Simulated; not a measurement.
# LaP: a sweep of LAPW's basis error target

Aim: hold LaP and all else fixed and vary LAPW's basis error target, to see how far energy and properties move.

Program: an electronic-structure code. Level of theory: DFT, PBE, all-electron LAPW, scalar-relativistic. These are calculated values, not measurements.

## (1) The starting structure

The structure is cubic, space group Fm-3m (No. 225). Conventional cell: a = 6.025 Å, b = 6.025 Å, c = 6.025 Å, α = 90.00°, β = 90.00°, γ = 90.00°. Around La (site symmetry m-3m) lie 6 P at 3.01 Å. P (site symmetry m-3m) has 6 La at 3.01 Å in its first shell of neighbours.

As a file:

```cif
data_structure
_symmetry_space_group_name_H-M 'Fm-3m'
_symmetry_Int_Tables_number 225
_cell_length_a 6.0250
_cell_length_b 6.0250
_cell_length_c 6.0250
_cell_angle_alpha 90.000
_cell_angle_beta 90.000
_cell_angle_gamma 90.000
_cell_volume 218.71
loop_
_atom_site_label
_atom_site_type_symbol
_atom_site_symmetry_multiplicity
_atom_site_Wyckoff_symbol
_atom_site_fract_x
_atom_site_fract_y
_atom_site_fract_z
_atom_site_occupancy
La1 La 4 a 0.00000 0.00000 0.00000 1
P1 P 4 b 0.50000 0.00000 0.00000 1
```

The file gives the conventional cell by its symmetry; the runs use the cell typed in the input.

The cell comes from a crystallographic database entry that wasn't checked; take it as a given geometry, which may be far from equilibrium.

Atoms are numbered in the order of the input: La1, P2.

## (2) With basis error target 0.03 eV/atom

input.yaml

```yaml
crystal:
  lattice:
    - [0.0, 3.0125, 3.0125]
    - [3.0125, 0.0, 3.0125]
    - [3.0125, 3.0125, 0.0]
  atoms:
    - { symbol: La, position: [0.0, 0.0, 0.0] }
    - { symbol: P, position: [0.5, 0.5, 0.5] }
kpoints:
  mp_grid: { grid: [10, 10, 10] }
scf:
  occupations: { method: fermi_dirac, width: 0.03 }
hamiltonian:
  xc: pbe
  pseudopotentials: { kind: all_electron, lapw: { basis_error: 0.03 } }
output:
  forces: true
  stress: true
  eigenvalues: true
```

Run with:

```
dft run input.yaml --threads 1 --pin off --max-ram 2048MiB --backend cpu --events-out ev --progress --plain --runs-dir out
```

## (3) With basis error target 0.01 eV/atom

Changes to input.yaml since step 2:

```diff
@@ -14,3 +14,3 @@
   xc: pbe
-  pseudopotentials: { kind: all_electron, lapw: { basis_error: 0.03 } }
+  pseudopotentials: { kind: all_electron, lapw: { basis_error: 0.01 } }
 output:
```

## (4) With basis error target 0.003 eV/atom

Changes to input.yaml since step 3:

```diff
@@ -14,3 +14,3 @@
   xc: pbe
-  pseudopotentials: { kind: all_electron, lapw: { basis_error: 0.01 } }
+  pseudopotentials: { kind: all_electron, lapw: { basis_error: 0.003 } }
 output:
```

## (5) With basis error target 0.0001 eV/atom

Changes to input.yaml since step 4:

```diff
@@ -14,3 +14,3 @@
   xc: pbe
-  pseudopotentials: { kind: all_electron, lapw: { basis_error: 0.003 } }
+  pseudopotentials: { kind: all_electron, lapw: { basis_error: 0.0001 } }
 output:
```

(Steps that only read results are left out.)

What does the calculation give? Wanted: energy error of the loosest run; pressure, lowest to highest.

The runs gave:

| quantity | value |
| --- | --- |
| energy error of the loosest run (LAPW) | 7.4 meV/atom |
| within 1 meV/atom from | basis error target 0.003 |
| pressure, lowest to highest (LAPW) | 1.05 to 1.06 GPa |

What this shows: At the loosest setting in the table the energy misses the tightest run by 7.4 meV/atom; from basis error target 0.003 on, all lie within 1 meV/atom of it. The energy falls at every step, as a growing basis should make it. The pressure spans 0.01 GPa (LAPW). Spin-orbit coupling is left out, though the cell holds La; in elements this heavy it can shift bands and gaps by tenths of an eV.

Timing: 4 timed runs behind this (inputs of 2 atoms) needed 1.6 to 3.8 s of wall time each, on one thread of AMD EPYC 9R45 (Zen 5). The hosts were shared, and the program was a development build.
